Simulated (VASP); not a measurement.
# CdO (Monteponite) (Fm-3m) in VASP: notebook, part 3 of 3

VASP 6.6.1.

## Step 6: Band structure, PBEsol

File POSCAR:

```
CdO
1.0
    0.0000000000      2.3495000000      2.3495000000
    2.3495000000      0.0000000000      2.3495000000
    2.3495000000      2.3495000000      0.0000000000
Cd O
1 1
Direct
    0.0000000000      0.0000000000      0.0000000000
    0.5000000000      0.5000000000      0.5000000000
```

File INCAR.step1:

```
SYSTEM = CdO
ALGO     = Normal         ! electronic algorithm
EDIFF    = 1E-6           ! SCF threshold, eV
ENCUT    = 520            ! plane-wave cutoff, eV
GGA      = PS             ! functional
ISIF     = 2              ! what is computed and relaxed
ISMEAR   = -1             ! smearing method
LASPH    = .True.         ! aspherical terms in the spheres
LCHARG   = .True.         ! write CHGCAR
LREAL    = .False.        ! projectors in reciprocal space
LWAVE    = .False.        ! write WAVECAR
NELM     = 100            ! most SCF steps
PREC     = Accurate       ! precision mode
SIGMA    = 0.05           ! smearing width, eV
```

File KPOINTS.step1:

```
k-points
0
Gamma
  10 10 10
  0 0 0
```

File INCAR.step2:

```
SYSTEM = CdO
ALGO     = Normal         ! electronic algorithm
EDIFF    = 1E-6           ! SCF threshold, eV
ENCUT    = 520            ! plane-wave cutoff, eV
GGA      = PS             ! functional
ICHARG   = 11             ! starting density
ISIF     = 2              ! what is computed and relaxed
ISMEAR   = 0              ! smearing method
LASPH    = .True.         ! aspherical terms in the spheres
LCHARG   = .False.        ! write CHGCAR
LREAL    = .False.        ! projectors in reciprocal space
LWAVE    = .False.        ! write WAVECAR
NELM     = 100            ! most SCF steps
PREC     = Accurate       ! precision mode
SIGMA    = 0.05           ! smearing width, eV
```

File KPOINTS.step2:

```
path GXWKGLUWLK,UX
15
line-mode
reciprocal
 0.0000000000  0.0000000000  0.0000000000  G
 0.5000000000  0.0000000000  0.5000000000  X

 0.5000000000  0.0000000000  0.5000000000  X
 0.5000000000  0.2500000000  0.7500000000  W

 0.5000000000  0.2500000000  0.7500000000  W
 0.3750000000  0.3750000000  0.7500000000  K

 0.3750000000  0.3750000000  0.7500000000  K
 0.0000000000  0.0000000000  0.0000000000  G

 0.0000000000  0.0000000000  0.0000000000  G
 0.5000000000  0.5000000000  0.5000000000  L

 0.5000000000  0.5000000000  0.5000000000  L
 0.6250000000  0.2500000000  0.6250000000  U

 0.6250000000  0.2500000000  0.6250000000  U
 0.5000000000  0.2500000000  0.7500000000  W

 0.5000000000  0.2500000000  0.7500000000  W
 0.5000000000  0.5000000000  0.5000000000  L

 0.5000000000  0.5000000000  0.5000000000  L
 0.3750000000  0.3750000000  0.7500000000  K

 0.6250000000  0.2500000000  0.6250000000  U
 0.5000000000  0.0000000000  0.5000000000  X
```

Potentials or basis: VASP PAW PBE potentials, release 64 (Cd, O).

Command:

```
cat potpaw_PBE.64/Cd/POTCAR potpaw_PBE.64/O/POTCAR > POTCAR
cp INCAR.step1 INCAR
cp KPOINTS.step1 KPOINTS
mpirun -np 1 vasp_std > vasp.out
cp INCAR.step2 INCAR
cp KPOINTS.step2 KPOINTS
mpirun -np 1 vasp_std > vasp.out
```

OUTCAR:

```text
SYSTEM = CdO
   EDIFF = 1E-6
   ENCUT = 520
   GGA = PS
   ICHARG = 11
   ISIF = 2
   ISMEAR = 0
   LASPH = .True.
   LREAL = .False.
   NELM = 100
   PREC = Accurate

 ion  position               nearest neighbor table
   1  0.000  0.000  0.000-   2 2.35   2 2.35   2 2.35   2 2.35   2 2.35   2 2.35
   2  0.500  0.500  0.500-   1 2.35   1 2.35   1 2.35   1 2.35   1 2.35   1 2.35

  LATTYP: Found a face centered cubic cell.
 ALAT       =     4.6990000000

  Lattice vectors:

 A1 = (   0.0000000000,   2.3495000000,   2.3495000000)
 A2 = (   2.3495000000,   0.0000000000,   2.3495000000)
 A3 = (   2.3495000000,   2.3495000000,   0.0000000000)

Analysis of symmetry for initial positions (statically):
=====================================================================
 Subroutine PRICEL returns:
 Original cell was already a primitive cell.

 Routine SETGRP: Setting up the symmetry group for a
 face centered cubic supercell.

 Subroutine GETGRP returns: Found 48 space group operations
 (whereof 48 operations were pure point group operations)
 out of a pool of 48 trial point group operations.

The static configuration has the point symmetry O_h .

Analysis of symmetry for dynamics (positions and initial velocities):
[... 161 lines left out ...]
 k-point     1 :       0.0000    0.0000    0.0000
  band No.  band energies     occupation
      1     -15.4412      2.00000
      2      -4.7702      2.00000
      3      -4.7702      2.00000
      4      -4.7702      2.00000
      5      -4.4804      2.00000
      6      -4.4804      2.00000
      7       0.5224      2.00000
      8       0.5224      2.00000
      9       0.5224      2.00000
     10       1.3522      2.00000
     11      16.6513      0.00000
     12      18.7687      0.00000
     13      18.7687      0.00000
[... 354 lines left out ...]
  band No.  band energies     occupation
      1     -14.7094      2.00000
      2      -5.1496      2.00000
      3      -4.6954      2.00000
      4      -4.5182      2.00000
      5      -4.0605      2.00000
      6      -3.8566      2.00000
      7      -1.8665      2.00000
      8      -0.6764      2.00000
      9      -0.1570      2.00000
     10       6.7930      0.00000
     11      10.3868      0.00000
     12      11.5252      0.00000
     13      13.6591      0.00000

 [... further k-points ...]
[... 5 lines left out ...]
  --------------------------------------------------------------------------------------
  -------------------------------------------------------------------------------------
  Total       -1.1707974     -1.1707974     -1.1707974     -0.0000000     -0.0000000      0.0000000
  in kB      -72.3162666    -72.3162666    -72.3162666     -0.0000000     -0.0000000      0.0000000
  external PRESSURE =     -72.3162666 kB  Pullay stress =       0.0000000 kB

 VOLUME and BASIS-vectors are now :
 -----------------------------------------------------------------------------
  energy-cutoff  :      520.00
  volume of cell :       25.94
      direct lattice vectors                 reciprocal lattice vectors
     0.000000000  2.349500000  2.349500000    -0.212811236  0.212811236  0.212811236
     2.349500000  0.000000000  2.349500000     0.212811236 -0.212811236  0.212811236
     2.349500000  2.349500000  0.000000000     0.212811236  0.212811236 -0.212811236

 POSITION                                       TOTAL-FORCE (eV/Angst)
 -----------------------------------------------------------------------------------
      0.00000      0.00000      0.00000         0.000000      0.000000      0.000000
      2.34950      2.34950      2.34950         0.000000      0.000000     -0.000000
 -----------------------------------------------------------------------------------
    total drift:                                0.000000      0.000000      0.000000

  FREE ENERGIE OF THE ION-ELECTRON SYSTEM (eV)
  ---------------------------------------------------
  free  energy   TOTEN  =        -8.5959695487 eV

  energy  without entropy=       -8.5930451220  energy(sigma->0) =       -8.59450734
```

Hardware: 1 thread of Intel Xeon Platinum 8488C (Sapphire Rapids), shared host.

Results:

```yaml
Band_gap_along_the_path: none (metal or under the smearing width)
```

Levels at the corners of the path, in eV from the Fermi level:
```
point  band 5  band 6  band 7  band 8  band 9  band 10  band 11  band 12  band 13
    Γ   -6.53   -6.53   -1.53   -1.53   -1.53    -0.70    14.60    16.72    16.72
    X   -6.11   -5.81   -4.58   -2.52   -2.52     3.60     8.27    10.89    13.07
    X   -6.11   -5.81   -4.58   -2.52   -2.52     3.60     8.27    10.89    13.07
    W   -6.11   -5.92   -3.21   -3.21   -2.07     5.75     8.65     8.65    10.44
    W   -6.11   -5.92   -3.21   -3.21   -2.07     5.75     8.65     8.65    10.44
    K   -6.20   -6.11   -3.62   -3.08   -1.45     5.16     8.32     8.37    12.64
    K   -6.20   -6.11   -3.62   -3.08   -1.45     5.16     8.32     8.37    12.64
    Γ   -6.53   -6.53   -1.53   -1.53   -1.53    -0.70    14.60    16.72    16.72
    Γ   -6.53   -6.53   -1.53   -1.53   -1.53    -0.70    14.60    16.72    16.72
    L   -6.26   -6.26   -4.00   -0.17   -0.17     4.12     7.08    11.64    11.64
    L   -6.26   -6.26   -4.00   -0.17   -0.17     4.12     7.08    11.64    11.64
    U   -6.20   -6.11   -3.62   -3.08   -1.45     5.16     8.32     8.37    12.64
    U   -6.20   -6.11   -3.62   -3.08   -1.45     5.16     8.32     8.37    12.64
    W   -6.11   -5.92   -3.21   -3.21   -2.07     5.75     8.65     8.65    10.44
    W   -6.11   -5.92   -3.21   -3.21   -2.07     5.75     8.65     8.65    10.44
    L   -6.26   -6.26   -4.00   -0.17   -0.17     4.12     7.08    11.64    11.64
    L   -6.26   -6.26   -4.00   -0.17   -0.17     4.12     7.08    11.64    11.64
    K   -6.20   -6.11   -3.62   -3.08   -1.45     5.16     8.32     8.37    12.64
    U   -6.20   -6.11   -3.62   -3.08   -1.45     5.16     8.32     8.37    12.64
    X   -6.11   -5.81   -4.58   -2.52   -2.52     3.60     8.27    10.89    13.07
```

Caveat: the log is that of the step along the path at fixed density, whose energy, stress, charges and moments have no meaning; the PAW data sets were made with another functional, which shifts forces and pressure a little; this crystal is a semiconductor, whose small gap the functional closes, so the metal is an error of the method.

## Step 7: The runs side by side

```tsv
level	potentials or basis	spin	k mesh	pressure (GPa)
PBE	VASP PAW PBE potentials, release 64 (Cd, O)	off	10 × 10 × 10	7.6
PBE	VASP PAW PBE potentials, release 64 (Cd, O)	SOC, no magnetisation	7 × 7 × 7	-
LDA	VASP PAW LDA potentials, release 64 (Cd, O)	off	10 × 10 × 10	-
LDA	VASP PAW LDA potentials, release 64 (Cd, O)	SOC, no magnetisation	7 × 7 × 7	-4.3
PBEsol	VASP PAW PBE potentials, release 64 (Cd, O)	off	10 × 10 × 10	-
```

Alike in all rows: task band structure; cell as given; cutoff (eV) 520; smearing fermi-dirac 0.05 eV.

Caveats: this crystal is a semiconductor, whose small gap the functional closes, so the metal is an error of the method (some runs); the PAW data sets were made with another functional, which shifts forces and pressure a little (some runs).

Total energies depend on the potentials used, so only differences within one code and one set of settings carry meaning.
